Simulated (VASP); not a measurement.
# BaO (P6_3/mmc) in VASP: Born charges and dielectric tensor with LDA

Aim: the Born charges and dielectric tensor of BaO with LDA.

Program: VASP 6.6.1. These are calculated values, not measurements. Logs are shortened: lines on timing, memory, paths and dates and some standing lists are left out, and cuts for length are marked.

## 1. The crystal as given

It takes space group P6_3/mmc (No. 194, hexagonal). The conventional cell has a = 3.819 Å, b = 3.819 Å, c = 6.654 Å, α = 90.00°, β = 90.00°, γ = 120.00°. Ba (site symmetry -6m2) is surrounded by 6 O at 2.76 Å. O (site symmetry -3m) is surrounded by 6 Ba at 2.76 Å.

The cell comes from a database or a generator and needn't be the stable form of this composition.

## 2. Born charges and dielectric tensor, LDA

INCAR

```
ALGO = Normal ; EDIFF = 1E-8
ENCUT = 600 ; IBRION = 8
ISIF = 2 ; ISMEAR = 0
LASPH = T ; LCHARG = F
LEPSILON = T ; LREAL = F
LWAVE = F ; NELM = 80
NSW = 1 ; PREC = Accurate
SIGMA = 0.02
```

KPOINTS

```
k-points
0
Gamma
  9 9 4
```

POSCAR

```
BaO
1.0
    3.8186334600      0.0000000000      0.0000000000
   -1.9093167300      3.3070335900      0.0000000000
    0.0000000000      0.0000000000      6.6541991900
Ba O
2 2
Direct
    0.3333333300      0.6666666700      0.2500000000
    0.6666666700      0.3333333300      0.7500000000
    0.0000000000      0.0000000000      0.5000000000
    0.0000000000      0.0000000000      0.0000000000
```

Potentials or basis: VASP PAW LDA potentials, release 64 (Ba_sv, O).

Command:

```bash
$ cat potpaw_LDA.64/Ba_sv/POTCAR potpaw_LDA.64/O/POTCAR > POTCAR
$ mpirun -np 1 vasp_std > vasp.out
```

OUTCAR:

```text
EDIFF = 1E-8
   ENCUT = 600
   IBRION = 8
   ISIF = 2
   ISMEAR = 0
   LASPH = T
   LEPSILON = T
   LREAL = F
   NELM = 80
   NSW = 1
   PREC = Accurate

 ion  position               nearest neighbor table
   1  0.333  0.667  0.250-   3 2.76   4 2.76   3 2.76   4 2.76   3 2.76   4 2.76   2 3.99   2 3.99
                             2 3.99   2 3.99   2 3.99   2 3.99
   2  0.667  0.333  0.750-   3 2.76   4 2.76   3 2.76   4 2.76   3 2.76   4 2.76   1 3.99   1 3.99
                             1 3.99   1 3.99   1 3.99   1 3.99
   3  0.000  0.000  0.500-   1 2.76   2 2.76   2 2.76   1 2.76   2 2.76   1 2.76
   4  0.000  0.000  0.000-   1 2.76   2 2.76   2 2.76   1 2.76   2 2.76   1 2.76

  LATTYP: Found a hexagonal cell.
 ALAT       =     3.8186334600
 C/A-ratio  =     1.7425603320

  Lattice vectors:

 A1 = (   3.8186334600,   0.0000000000,   0.0000000000)
 A2 = (  -1.9093167300,   3.3070335900,   0.0000000000)
 A3 = (   0.0000000000,   0.0000000000,   6.6541991900)

Analysis of symmetry for initial positions (statically):
=====================================================================
 Subroutine PRICEL returns:
 Original cell was already a primitive cell.

 Routine SETGRP: Setting up the symmetry group for a
 hexagonal supercell.

 Subroutine GETGRP returns: Found 24 space group operations
 (whereof 12 operations were pure point group operations)
 out of a pool of 24 trial point group operations.

The static configuration has the point symmetry D_3d.
 The point group associated with its full space group is D_6h.

Analysis of symmetry for dynamics (positions and initial velocities):
=====================================================================
 Subroutine PRICEL returns:
 Original cell was already a primitive cell.

 Routine SETGRP: Setting up the symmetry group for a
 hexagonal supercell.

[... 831 lines left out ...]
 ion    1
    1     2.39820     0.00000     0.00000
    2     0.00000     2.39820     0.00000
    3    -0.00000     0.00000     2.91633
 ion    2
    1     2.39820     0.00000     0.00000
    2     0.00000     2.39820     0.00000
    3    -0.00000     0.00000     2.91633
 ion    3
    1    -2.39820     0.00000     0.00000
    2     0.00000    -2.39820     0.00000
    3     0.00000     0.00000    -2.91633
 ion    4
    1    -2.39820     0.00000     0.00000
    2     0.00000    -2.39820     0.00000
    3     0.00000     0.00000    -2.91633

 INTERNAL STRAIN TENSOR FOR ION    4 for displacements in x,y,z  (eV/Angst):
          X           Y           Z          XY          YZ          ZX
  --------------------------------------------------------------------------------
  x     0.00000     0.00000     0.00000     0.00000     0.00000     0.00000
  y     0.00000     0.00000     0.00000     0.00000     0.00000     0.00000
  z     0.00000     0.00000     0.00000     0.00000     0.00000     0.00000

 SECOND DERIVATIVES (NOT SYMMETRIZED)
 ------------------------------------
               1X          1Y          1Z          2X          2Y          2Z          3X          3Y          3Z          4X          4Y          4Z
  1X    -2.595191    0.000000    0.000000    0.486793   -0.000000    0.000000    1.054199    0.000000    0.000000    1.054199    0.000000    0.000000
  1Y     0.000000   -2.595191    0.000000    0.000000    0.486793    0.000000    0.000000    1.054199    0.000000    0.000000    1.054199    0.000000
  1Z     0.000000    0.000000   -7.135444   -0.000000    0.000000    6.408784    0.000000    0.000000    0.363330    0.000000   -0.000000    0.363330
  2X     0.486793   -0.000000    0.000000   -2.595191    0.000000    0.000000    1.054199    0.000000    0.000000    1.054199    0.000000    0.000000
  2Y     0.000000    0.486793    0.000000    0.000000   -2.595191    0.000000    0.000000    1.054199    0.000000    0.000000    1.054199    0.000000
  2Z    -0.000000    0.000000    6.408784    0.000000    0.000000   -7.135444    0.000000    0.000000    0.363330    0.000000   -0.000000    0.363330
  3X     1.053969    0.000000    0.000000    1.053969    0.000000    0.000000   -1.686809    0.000000    0.000000   -0.421129    0.000000    0.000000
  3Y     0.000000    1.053969    0.000000    0.000000    1.053969    0.000000    0.000000   -1.686809    0.000000    0.000000   -0.421129    0.000000
  3Z    -0.000000   -0.000000    0.358049    0.000000    0.000000    0.358049    0.000000    0.000000   -5.184765    0.000000   -0.000000    4.468668
  4X     1.053969    0.000000    0.000000    1.053969    0.000000    0.000000   -0.421129    0.000000    0.000000   -1.686809    0.000000    0.000000
  4Y     0.000000    1.053969    0.000000    0.000000    1.053969    0.000000    0.000000   -0.421129    0.000000    0.000000   -1.686809    0.000000
  4Z     0.000000    0.000000    0.358049    0.000000    0.000000    0.358049    0.000000   -0.000000    4.468668    0.000000   -0.000000   -5.184765

 Eigenvectors and eigenvalues of the dynamical matrix
 ----------------------------------------------------

   1 f  =   12.143157 THz    76.297708 2PiTHz  405.052129 cm-1    50.220041 meV
             X         Y         Z           dx          dy          dz
     -0.000000  2.204689  1.663550    -0.000000   -0.000000   -0.000000
      1.909317  1.102345  4.990649    -0.000000   -0.000000   -0.000000
      0.000000  0.000000  3.327100     0.000000    0.000000   -0.707107
      0.000000  0.000000  0.000000     0.000000    0.000000    0.707107
[... 71 lines left out ...]
  12 f/i=    0.007873 THz     0.049468 2PiTHz    0.262618 cm-1     0.032560 meV
             X         Y         Z           dx          dy          dz
     -0.000000  2.204689  1.663550     0.000000   -0.000000   -0.668681
      1.909317  1.102345  4.990649     0.000000   -0.000000   -0.668681
      0.000000  0.000000  3.327100     0.000000   -0.000000   -0.229927
      0.000000  0.000000  0.000000     0.000000   -0.000000   -0.229927

--------------------------------------------------------------------------------------------------------

 MACROSCOPIC STATIC DIELECTRIC TENSOR IONIC CONTRIBUTION
 ------------------------------------------------------
          11.749461    -0.000000     0.000000
          -0.000000    11.749461    -0.000000
           0.000000    -0.000000    50.775319
 ------------------------------------------------------

 ELASTIC MODULI CONTR FROM IONIC RELAXATION (kBar)
 Direction    XX          YY          ZZ          XY          YZ          ZX
 --------------------------------------------------------------------------------
 XX          -7.3521      7.3521      0.0000     -0.0000      0.0000      0.0000
 YY           7.3521     -7.3521     -0.0000      0.0000     -0.0000      0.0000
 ZZ           0.0000     -0.0000     -0.0000     -0.0000      0.0000      0.0000
 XY          -0.0000      0.0000     -0.0000     -7.3521      0.0000      0.0000
 YZ           0.0000     -0.0000      0.0000      0.0000     -0.0000      0.0000
 ZX           0.0000      0.0000      0.0000      0.0000      0.0000      0.0000
 --------------------------------------------------------------------------------

 PIEZOELECTRIC TENSOR IONIC CONTR  for field in x, y, z        (C/m^2)
          XX          YY          ZZ          XY          YZ          ZX
  --------------------------------------------------------------------------------
  x     0.00000    -0.00000     0.00000    -0.00000    -0.00000     0.00000
  y     0.00000    -0.00000    -0.00000     0.00000    -0.00000     0.00000
  z    -0.00000     0.00000     0.00000    -0.00000     0.00000     0.00000
```

Run time: 15 min. Hardware: 1 thread of Intel Xeon 6975P-C (Granite Rapids), shared host; peak memory 0.69 GiB.

What came out:

```yaml
Band_gap_on_the_k_mesh: 2.30 eV, indirect (least direct gap 2.38 eV)
Electronic_dielectric_tensor_diagonal: 4.53, 4.53, 4.87
Born_charges_mean_of_the_diagonal: Ba +2.57; O -2.57 e
Highest_phonon_frequency_at_Γ_LO-TO_splitting_left_out: 405 cm⁻¹
```

Levels at points of the mesh, in eV from the valence-band top:
```tsv
k point	band 12	band 13	band 14	band 15	band 16	band 17	band 18	band 19	band 20
(0.00, 0.00, 0.00)	-1.01	-1.01	-0.87	-0.87	0.00	2.93	3.81	4.02	5.07
(0.00, 0.00, 0.50)	-1.31	-0.97	-0.97	-0.97	-0.97	3.92	3.92	5.40	5.40
```

Phonon frequencies in cm⁻¹ (negative: imaginary):
```
              q point                              frequencies
(0.000, 0.000, 0.000)  0 0 0 78 78 117 147 147 164 200 200 405
```

Electronic dielectric tensor:
```
4.53 0.00 0.00
0.00 4.53 0.00
0.00 0.00 4.87
```

Born effective charge tensors (e):
atom 1, Ba
```
2.40 0.00 0.00
0.00 2.40 0.00
0.00 0.00 2.92
```
atom 2, Ba
```
2.40 0.00 0.00
0.00 2.40 0.00
0.00 0.00 2.92
```
atom 3, O
```
-2.40  0.00  0.00
 0.00 -2.40  0.00
 0.00  0.00 -2.92
```
atom 4, O
```
-2.40  0.00  0.00
 0.00 -2.40  0.00
 0.00  0.00 -2.92
```

Caveat: spin-orbit coupling is left out, which moves the levels of the heavy elements; an odd mesh through Γ misses points on the zone boundary, where band edges often lie. As with any semilocal functional, this LDA gap is likely too small.
